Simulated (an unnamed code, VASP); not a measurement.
## Al35GaN36 (Ga_Al) in two plane-wave programs

Aim: how closely do two programs agree when they are given the same cell, functional and k mesh? Of the first pair: The structure shown is the start of the unnamed-code relaxation below; VASP solves that cell, so the two are compared at the walk's first step.

Program: the unnamed code. Level of theory: plane waves, with VASP 6.6.1 beside it; r2SCAN. Results are calculated unless marked as measured.

**1. Set-up**

The cell holds 72 atoms: 35 Al, 36 N and 1 Ga. Cell: a = 9.320 Å, b = 9.320 Å, c = 9.956 Å, α = 90.0°, β = 90.0°, γ = 120.0°. It derives from AlN (AlN (P6_3mc)). Nearest the centre at fractional (0.444, 0.556, 0.500): Ga72 at 0.05 Å, N40 at 1.85 Å, N55 at 1.86 Å, N56 at 1.92 Å, N52 at 1.92 Å, Al17 at 3.04 Å, Al18 at 3.05 Å, Al14 at 3.06 Å. The cell carries charge −1.

As a file:

```xyz
72
Lattice="9.3196 0.0000 0.0000 -4.6598 8.0710 0.0000 0.0000 0.0000 9.9565" Properties=species:S:1:pos:R:3 pbc="T T T"
Al    1.5526    0.9117    2.4374
Al   -0.0153    1.8298    5.0052
Al    1.5225    0.8576    7.4680
Al    0.0235    1.7519    9.9381
Al   -0.0402    3.5587    2.4938
Al   -1.5887    4.4779    4.9395
Al   -0.0462    3.6053    7.4575
Al   -1.5689    4.5303    9.9423
Al   -1.5869    6.2409    2.4914
Al   -3.1200    7.1591    5.0200
Al   -1.5144    6.3021    7.4829
Al   -3.1229    7.1845    9.9064
Al    4.6590    0.8831    2.5332
Al    3.0854    1.8386    4.9791
Al    4.6229    0.8835    7.4944
Al    3.1398    1.7743    9.9205
Al    3.0583    3.6002    2.4844
Al    3.1356    3.6203    7.4398
Al    1.5864    4.4494    9.9380
Al    1.5744    6.2804    2.4399
Al   -0.0380    7.1857    4.9439
Al    1.5900    6.2624    7.4938
Al   -0.0247    7.1314    9.9451
Al    7.7299    0.9283    2.4716
Al    6.1861    1.8187    5.0080
Al    7.7659    0.8657    7.5026
Al    6.1731    1.7638    9.9479
Al    6.1946    3.5505    2.5138
Al    4.6738    4.4459    4.9449
Al    6.2231    3.6278    7.4906
Al    4.6403    4.5291    9.9437
Al    4.7003    6.2782    2.5144
Al    3.0815    7.1513    5.0110
Al    4.6983    6.2592    7.4372
Al    3.1029    7.1309    9.9279
N     1.5344    0.9081    4.3399
N    -0.0445    1.7710    1.8989
N     1.5573    0.9275    9.4023
N    -0.0395    1.8093    6.9003
N     0.0171    3.6071    4.4273
N    -1.5689    4.4451    1.9231
N    -0.0255    3.5683    9.3243
N    -1.5330    4.4665    6.9162
N    -1.5327    6.3185    4.3650
N    -3.1182    7.2142    1.8681
N    -1.5035    6.2755    9.3680
N    -3.1302    7.2079    6.8455
N     4.6198    0.9268    4.3839
N     3.0944    1.7644    1.9345
N     4.6904    0.9322    9.3455
N     3.1386    1.7790    6.8384
N     3.1386    3.5623    4.4141
N     1.5171    4.4986    1.8645
N     3.0957    3.5582    9.4024
N     1.5618    4.4548    6.8342
N     1.5654    6.2927    4.3388
N    -0.0431    7.1623    1.8734
N     1.6014    6.2655    9.3567
N    -0.0184    7.2057    6.8397
N     7.8018    0.9317    4.3806
N     6.2449    1.8294    1.9099
N     7.7992    0.8763    9.3947
N     6.1791    1.7640    6.8957
N     6.1943    3.5425    4.3975
N     4.6836    4.5217    1.8733
N     6.2183    3.5776    9.4119
N     4.6200    4.5138    6.8787
N     4.6397    6.2332    4.3968
N     3.0797    7.1322    1.8994
N     4.6700    6.3110    9.3986
N     3.1474    7.1930    6.8958
Ga    1.5142    4.4579    4.9569
```

**2. The unnamed code: relaxation, r2SCAN**

The unnamed code runs on its PAW soft_1 files.

The two programs are compared at the cell with which this relaxation starts, whose forces are those of its first step.

Contents of input.yaml:

```yaml
crystal:
  lattice:
    - [9.31956554, 9.0e-08, 0.0]
    - [-4.65978284, 8.07098046, 0.0]
    - [0.0, 0.0, 9.95647772]
  atoms:
    - { symbol: Al, position: [0.22222222, 0.11111111, 0.24960167] }
    - { symbol: Al, position: [0.11111111, 0.22222222, 0.49960167] }
    - { symbol: "N", position: [0.22222222, 0.11111111, 0.44039833] }
    - { symbol: "N", position: [0.11111111, 0.22222222, 0.19039833] }
    - { symbol: Al, position: [0.22222222, 0.11111111, 0.74960167] }
    - { symbol: Al, position: [0.11111111, 0.22222222, 0.99960167] }
    - { symbol: "N", position: [0.22222222, 0.11111111, 0.94039833] }
    - { symbol: "N", position: [0.11111111, 0.22222222, 0.69039833] }
    - { symbol: Al, position: [0.22222222, 0.44444444, 0.24960167] }
    - { symbol: Al, position: [0.11111111, 0.55555556, 0.49960167] }
    - { symbol: "N", position: [0.22222222, 0.44444444, 0.44039833] }
    - { symbol: "N", position: [0.11111111, 0.55555556, 0.19039833] }
    - { symbol: Al, position: [0.22222222, 0.44444444, 0.74960167] }
    - { symbol: Al, position: [0.11111111, 0.55555556, 0.99960167] }
    - { symbol: "N", position: [0.22222222, 0.44444444, 0.94039833] }
    - { symbol: "N", position: [0.11111111, 0.55555556, 0.69039833] }
    - { symbol: Al, position: [0.22222222, 0.77777778, 0.24960167] }
    - { symbol: Al, position: [0.11111111, 0.88888889, 0.49960167] }
    - { symbol: "N", position: [0.22222222, 0.77777778, 0.44039833] }
    - { symbol: "N", position: [0.11111111, 0.88888889, 0.19039833] }
    - { symbol: Al, position: [0.22222222, 0.77777778, 0.74960167] }
    - { symbol: Al, position: [0.11111111, 0.88888889, 0.99960167] }
    - { symbol: "N", position: [0.22222222, 0.77777778, 0.94039833] }
    - { symbol: "N", position: [0.11111111, 0.88888889, 0.69039833] }
    - { symbol: Al, position: [0.55555556, 0.11111111, 0.24960167] }
    - { symbol: Al, position: [0.44444444, 0.22222222, 0.49960167] }
    - { symbol: "N", position: [0.55555556, 0.11111111, 0.44039833] }
    - { symbol: "N", position: [0.44444444, 0.22222222, 0.19039833] }
    - { symbol: Al, position: [0.55555556, 0.11111111, 0.74960167] }
    - { symbol: Al, position: [0.44444444, 0.22222222, 0.99960167] }
    - { symbol: "N", position: [0.55555556, 0.11111111, 0.94039833] }
    - { symbol: "N", position: [0.44444444, 0.22222222, 0.69039833] }
    - { symbol: Al, position: [0.55555556, 0.44444444, 0.24960167] }
    - { symbol: Ga, position: [0.44444444, 0.55555556, 0.49960167] }
    - { symbol: "N", position: [0.55555556, 0.44444444, 0.44039833] }
    - { symbol: "N", position: [0.44444444, 0.55555556, 0.19039833] }
    - { symbol: Al, position: [0.55555556, 0.44444444, 0.74960167] }
    - { symbol: Al, position: [0.44444444, 0.55555556, 0.99960167] }
    - { symbol: "N", position: [0.55555556, 0.44444444, 0.94039833] }
    - { symbol: "N", position: [0.44444444, 0.55555556, 0.69039833] }
    - { symbol: Al, position: [0.55555556, 0.77777778, 0.24960167] }
    - { symbol: Al, position: [0.44444444, 0.88888889, 0.49960167] }
    - { symbol: "N", position: [0.55555556, 0.77777778, 0.44039833] }
    - { symbol: "N", position: [0.44444444, 0.88888889, 0.19039833] }
    - { symbol: Al, position: [0.55555556, 0.77777778, 0.74960167] }
    - { symbol: Al, position: [0.44444444, 0.88888889, 0.99960167] }
    - { symbol: "N", position: [0.55555556, 0.77777778, 0.94039833] }
    - { symbol: "N", position: [0.44444444, 0.88888889, 0.69039833] }
    - { symbol: Al, position: [0.88888889, 0.11111111, 0.24960167] }
    - { symbol: Al, position: [0.77777778, 0.22222222, 0.49960167] }
    - { symbol: "N", position: [0.88888889, 0.11111111, 0.44039833] }
    - { symbol: "N", position: [0.77777778, 0.22222222, 0.19039833] }
    - { symbol: Al, position: [0.88888889, 0.11111111, 0.74960167] }
    - { symbol: Al, position: [0.77777778, 0.22222222, 0.99960167] }
    - { symbol: "N", position: [0.88888889, 0.11111111, 0.94039833] }
    - { symbol: "N", position: [0.77777778, 0.22222222, 0.69039833] }
    - { symbol: Al, position: [0.88888889, 0.44444444, 0.24960167] }
    - { symbol: Al, position: [0.77777778, 0.55555556, 0.49960167] }
    - { symbol: "N", position: [0.88888889, 0.44444444, 0.44039833] }
    - { symbol: "N", position: [0.77777778, 0.55555556, 0.19039833] }
    - { symbol: Al, position: [0.88888889, 0.44444444, 0.74960167] }
    - { symbol: Al, position: [0.77777778, 0.55555556, 0.99960167] }
    - { symbol: "N", position: [0.88888889, 0.44444444, 0.94039833] }
    - { symbol: "N", position: [0.77777778, 0.55555556, 0.69039833] }
    - { symbol: Al, position: [0.88888889, 0.77777778, 0.24960167] }
    - { symbol: Al, position: [0.77777778, 0.88888889, 0.49960167] }
    - { symbol: "N", position: [0.88888889, 0.77777778, 0.44039833] }
    - { symbol: "N", position: [0.77777778, 0.88888889, 0.19039833] }
    - { symbol: Al, position: [0.88888889, 0.77777778, 0.74960167] }
    - { symbol: Al, position: [0.77777778, 0.88888889, 0.99960167] }
    - { symbol: "N", position: [0.88888889, 0.77777778, 0.94039833] }
    - { symbol: "N", position: [0.77777778, 0.88888889, 0.69039833] }
  host:
    repeats: [3, 3, 2]
    atoms:
      - { symbol: Al, position: [0.66666667, 0.33333333, 0.49920333] }
      - { symbol: Al, position: [0.33333333, 0.66666667, 0.99920333] }
      - { symbol: "N", position: [0.66666667, 0.33333333, 0.88079667] }
      - { symbol: "N", position: [0.33333333, 0.66666667, 0.38079667] }
total_charge: -1
basis:
  ecutwfc: 500
  xc_grid: 2
hamiltonian:
  xc: r2scan
  pseudopotentials: { kind: paw, paw: { folder: soft_1 } }
kpoints:
  mp_grid: { grid: [1, 1, 1], shift: [0.25, 0.25, 0.25] }
magnetization:
  spin_polarized: true
  initial_magnetization: 1
  spin_locking: { lock_magnetization: hard }
scf:
  occupations: { method: fixed }
  max_iter: 100
output:
  forces: true
  charged_corrections:
    epsilon: [4.49, 4.49, 4.72]
    static_epsilon: [8.15, 8.15, 9.65]
    defect_position: [0.444444, 0.555556, 0.499602]
relax:
  f_tol: 0.02
  max_steps: 80
  random_displacement: { amplitude: 0.05, seed: 365 }
checkpoint:
  write: "../qm1_M1.relax.run"
  compress: false
  write_wavefunctions: true
  write_every: 100000
```

Started as:

```console
$ dft run input.yaml --threads 4 --pin off --max-ram 7536MiB --backend cpu --events-out ev --progress --plain --runs-dir out
```

Numbers of over 12 decimals in the logs are rounded to 6 here.

Output:

```text
Warning: This run holds its total moment fixed (magnetization.spin_locking.lock_magnetization: hard) and mixes its density by anderson or broyden (scf.mixing.algorithm, typed or taken by auto). Slabs with a fixed moment have converged under broyden above another state at the same moment, at the default mixing steps and at smaller ones, and under scf.lower_state_search: standard, light or off a state that such a mixer [...]
Engine: dft, aarch64-unknown-linux-gnu
Pseudopotentials: kind: paw
Pseudopotential: Al, paw, valence charge 3, recommended cutoff 500 eV (meta_gga), soft_1/Al.paw
Pseudopotential: N, paw, valence charge 5, recommended cutoff 500 eV (meta_gga), soft_1/N.paw
Pseudopotential: Ga, paw, valence charge 13, recommended cutoff 500 eV (meta_gga), soft_1/Ga.paw
Functional definition: r2SCAN
  parameter k0 = 0.174
  parameter k1 = 0.065
  parameter a1 = 4.9479
  exchange = r2scan_x(k0 = k0, k1 = k1, a1 = a1)
  correlation = r2scan_c
Crystal: 72 atoms, lattice volume = 748.907 Å³
Basis set: ecut = 500 eV, 18913 PW (Γ), exchange–correlation on 144×144×150 points (8 copies of the dense FFT grid, shifted against one another)
Bands: 222, of which v1, the nominal top of the filled ones, is band 150 counted from 1 (149 counted from 0)
Symmetry: 1 space group operations
k-points: 1
Non-local potential: Al, projectors of the file, l = 0: 2, l = 1: 2, l = 2: 1
Non-local potential: N, projectors of the file, l = 0: 2, l = 1: 2, l = 2: 1
Non-local potential: Ga, projectors of the file, l = 0: 2, l = 1: 2, l = 2: 3, l = 3: 1
PAW form: soft (Blöchl's): semilocal exchange-correlation on the pseudo side does not see the compensation charge
PAW frozen core: Al, regenerated for the run's functional (the file was generated under x = pbe(κ = 0.804, μ = 0.219515), c = pbe(β = 0.066725))
PAW frozen core: N, regenerated for the run's functional (the file was generated under x = pbe(κ = 0.804, μ = 0.219515), c = pbe(β = 0.066725))
PAW frozen core: Ga, regenerated for the run's functional (the file was generated under x = pbe(κ = 0.804, μ = 0.219515), c = pbe(β = 0.066725))
PAW one-centre angular grid: Al, 302 points (default); XC on 160 Gauss nodes
PAW one-centre angular grid: N, 302 points (default); XC on 160 Gauss nodes
PAW one-centre angular grid: Ga, 590 points (default); XC on 160 Gauss nodes
Initial density: superposition of atomic densities (chi_scale 0.1, normalization cell, long waves kept (reshape's long-wave potential 0.23 eV rms))
Starting moments: Σ|m| = 1 μB on 72 of 72 sites
Initial wavefunctions: pseudopotential atomic-orbital guess
Functional: x = r2scan, c = r2scan; τ floored in thin density (d = 2e-4 eV/Å³)
SCF iter   1: F=—  HF=-36693.576623 eV  |F-HF|=—  |Δ(HF+E_count)|=         —  Δρ=6.60e-2 (↑6.58e-2 ↓6.60e-2)  dr2=1.58e2  dr2_τ=4.72e0  dr2_m=6.04e-3  M=1.000 μB ∫|m|=1.006 μB  β_m=1.20  ethr=3.10e-3  ⟨swp⟩=5.0  Hψ=1516  notcnv=0  defer=136
preconditioner: auto → Resta (q_TF=auto, 2.341 Å⁻¹)  ε∞=3.3  [insulator: Δε(μ)=0.685 eV  Ē_g=15.544 eV  n_scr=162 (ndim 8)  ℏωp=23.5 eV  f_vac=0.000  ε∞_Penn≈3.3]
spin=Collinear: Resta preconditioning applied to the charge; magnetization (m = ρ↑ − ρ↓) channel mixes plain (no charge-response kernel on spin).
SCF iter   2: F=—  HF=-36662.592066 eV  |F-HF|=—  |Δ(HF+E_count)|=    3.10e1  Δρ=3.46e-2 (↑3.46e-2 ↓3.45e-2)  dr2=4.31e1  dr2_τ=3.52e-1  dr2_m=8.30e-4  M=1.000 μB ∫|m|=1.062 μB  β_m=1.20  ethr=3.10e-3  ⟨swp⟩=3.0  Hψ=783  notcnv=0  defer=138  κ⁻¹=1.0e0(r=1)
SCF iter   3: F=—  HF=-36658.602904 eV  |F-HF|=—  |Δ(HF+E_count)|=    3.99e0  Δρ=1.77e-2 (↑1.77e-2 ↓1.74e-2)  dr2=5.60e0  dr2_τ=5.90e-2  dr2_m=3.37e-3  M=1.000 μB ∫|m|=1.073 μB  β_m=1.20  ethr=3.10e-3  ⟨swp⟩=2.5  Hψ=640  notcnv=0  defer=136  κ⁻¹=6.1e-2(r=2)
SCF iter   4: F=—  HF=-36659.195916 eV  |F-HF|=—  |Δ(HF+E_count)|=   5.93e-1  Δρ=1.18e-2 (↑1.18e-2 ↓1.16e-2)  dr2=2.08e0  dr2_τ=2.97e-2  dr2_m=1.61e-3  M=1.000 μB ∫|m|=1.093 μB  β_m=1.20  ethr=1.87e-3  ⟨swp⟩=2.0  Hψ=468  notcnv=0  defer=138  κ⁻¹=6.3e-3(r=3)
SCF iter   5: F=—  HF=-36659.328819 eV  |F-HF|=—  |Δ(HF+E_count)|=   1.33e-1  Δρ=1.82e-3 (↑1.60e-3 ↓1.82e-3)  dr2=1.12e-1  dr2_τ=8.48e-4  dr2_m=2.50e-3  M=1.000 μB ∫|m|=1.194 μB  β_m=1.20  ethr=6.95e-4  ⟨swp⟩=3.5  Hψ=579  notcnv=0  defer=140  κ⁻¹=3.1e-4(r=4)
[...]
k-point 0 ↓: bands = [... 146 lower, 6.6612, 6.7164, 6.7925, 12.8778, 12.9252, 13.0259, 13.2072, 13.2527, ... 68 higher]
--- Relaxed structure (6 steps of the walk, 6 accepted, 0 SCFs on fresh bases) ---
  F+E_penalty+E_count = -36661.81634429 eV   max|allowed force component| = 8.422e-3 eV/Å
  atoms:
    - { symbol: Al, position: [0.221229, 0.111318, 0.248577] }
    - { symbol: Al, position: [0.110729, 0.220422, 0.503249] }
    - { symbol: N, position: [0.221340, 0.111227, 0.438460] }
    - { symbol: N, position: [0.109790, 0.222270, 0.191126] }
    - { symbol: Al, position: [0.230296, 0.102206, 0.753286] }
    - { symbol: Al, position: [0.109530, 0.222260, 1.000289] }
    - { symbol: N, position: [0.219804, 0.112314, 0.945276] }
    - { symbol: N, position: [0.112862, 0.219583, 0.693223] }
    - { symbol: Al, position: [0.220778, 0.443809, 0.250468] }
    - { symbol: Al, position: [0.110781, 0.557178, 0.503182] }
    - { symbol: N, position: [0.215861, 0.441414, 0.440532] }
    - { symbol: N, position: [0.109837, 0.554068, 0.191298] }
    - { symbol: Al, position: [0.220272, 0.443483, 0.750882] }
    - { symbol: Al, position: [0.109671, 0.554272, 1.000390] }
    - { symbol: N, position: [0.220744, 0.444030, 0.941579] }
    - { symbol: N, position: [0.113173, 0.559717, 0.693120] }
    - { symbol: Al, position: [0.221410, 0.776952, 0.248629] }
    - { symbol: Al, position: [0.108855, 0.887856, 0.496848] }
    - { symbol: N, position: [0.221599, 0.777626, 0.438604] }
    - { symbol: N, position: [0.110296, 0.888336, 0.190669] }
    - { symbol: Al, position: [0.230436, 0.795028, 0.753407] }
    - { symbol: Al, position: [0.111740, 0.889316, 0.999889] }
    - { symbol: N, position: [0.219913, 0.774808, 0.945496] }
    - { symbol: N, position: [0.101724, 0.884030, 0.683478] }
    - { symbol: Al, position: [0.555639, 0.111359, 0.248603] }
    - { symbol: Al, position: [0.444669, 0.223323, 0.496942] }
    - { symbol: N, position: [0.554907, 0.111307, 0.438411] }
    - { symbol: N, position: [0.443976, 0.221978, 0.190240] }
    - { symbol: Al, position: [0.537414, 0.102241, 0.753430] }
    - { symbol: Al, position: [0.442997, 0.220401, 0.999818] }
    - { symbol: N, position: [0.558058, 0.112889, 0.945510] }
    - { symbol: N, position: [0.448272, 0.231079, 0.683545] }
    - { symbol: Al, position: [0.555603, 0.444743, 0.247076] }
    - { symbol: Ga, position: [0.444336, 0.555724, 0.500815] }
    - { symbol: N, position: [0.558527, 0.443898, 0.435636] }
    - { symbol: N, position: [0.443310, 0.554942, 0.189403] }
    - { symbol: Al, position: [0.555952, 0.444764, 0.749776] }
    - { symbol: Al, position: [0.443215, 0.555180, 0.998623] }
    - { symbol: N, position: [0.554828, 0.443929, 0.940905] }
    - { symbol: N, position: [0.444356, 0.555456, 0.696355] }
    - { symbol: Al, position: [0.555719, 0.777823, 0.247143] }
    - { symbol: Al, position: [0.444933, 0.888703, 0.497094] }
    - { symbol: N, position: [0.558698, 0.782220, 0.435812] }
    - { symbol: N, position: [0.444204, 0.888578, 0.190298] }
    - { symbol: Al, position: [0.556085, 0.778120, 0.749793] }
    - { symbol: Al, position: [0.443141, 0.889702, 0.999855] }
    - { symbol: N, position: [0.554952, 0.778507, 0.940895] }
    - { symbol: N, position: [0.448581, 0.884182, 0.683832] }
    - { symbol: Al, position: [0.888544, 0.111314, 0.251378] }
[...]
- { symbol: Al, position: [0.888556, 0.444237, 0.251434] }
    - { symbol: Al, position: [0.777686, 0.555712, 0.500044] }
    - { symbol: N, position: [0.888250, 0.444417, 0.441984] }
    - { symbol: N, position: [0.778221, 0.555179, 0.188960] }
    - { symbol: Al, position: [0.888543, 0.443924, 0.749589] }
    - { symbol: Al, position: [0.777852, 0.555246, 0.998713] }
    - { symbol: N, position: [0.888260, 0.444329, 0.940513] }
    - { symbol: N, position: [0.777208, 0.555261, 0.690623] }
    - { symbol: Al, position: [0.887710, 0.777330, 0.248192] }
    - { symbol: Al, position: [0.777771, 0.888963, 0.500039] }
    - { symbol: N, position: [0.886335, 0.776903, 0.437525] }
    - { symbol: N, position: [0.778301, 0.889562, 0.188927] }
    - { symbol: Al, position: [0.887416, 0.777008, 0.748525] }
    - { symbol: Al, position: [0.777948, 0.889607, 0.998702] }
    - { symbol: N, position: [0.888499, 0.777959, 0.939875] }
    - { symbol: N, position: [0.777245, 0.888113, 0.690474] }
```

It took 3.5 min on 4 threads of Arm Neoverse V1, shared host; peak memory 2.8 GiB.

(Part 1 of 2 ends here.)

[Lines on the potential files, build, host, timing and source positions are cut from VASP's logs without a mark.]

[Logs are printed without paths, hosts, clocks, repeated set-up lines and the standing remarks that a program may print on its own settings, such as how far it seeks lower states.]

[Hosts, paths, dates, database ids (printed as entryN), source tags and the programs' standing remarks are cut or masked in the printed files.]

[VASP runs that did not converge can be left out without a line of their own.]
